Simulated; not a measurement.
Crystal: Sb.

```
Sb
1.0
     2.15420    1.24373    3.75800
    -2.15420    1.24373    3.75800
     0.00000   -2.48746    3.75800
Sb
2
Direct
  0.76651 0.76651 0.76651
  0.23349 0.23349 0.23349
```

Base run:

| Property | Result |
| --- | --- |
| Program | unnamed code |
| Functional | r2SCAN |
| Potentials or basis | all-electron LAPW, scalar-relativistic |
| Cutoff | 230 eV (chosen from the basis error) |
| Basis error allowed | 0.001 eV/atom |
| k mesh | 8 × 8 × 8 |
| Occupations | fermi-dirac, width 0.05 eV |
| Spin | no spin polarisation |

Its results: pressure 1.7 GPa; largest force 0.010 eV/Å.

**Question.** The run is repeated on the same cell with these changes: functional from r2SCAN to PBE. What comes out?

**Answer.** Pressure 2.7 GPa; largest force 0.159 eV/Å.

Cost: of two timed runs behind this (inputs of 2 atoms), the shorter took 17 s of wall time and the longer 19 s, on one thread of Intel Xeon Platinum 8488C (Sapphire Rapids). The hosts were shared with other jobs. The program was a development build.
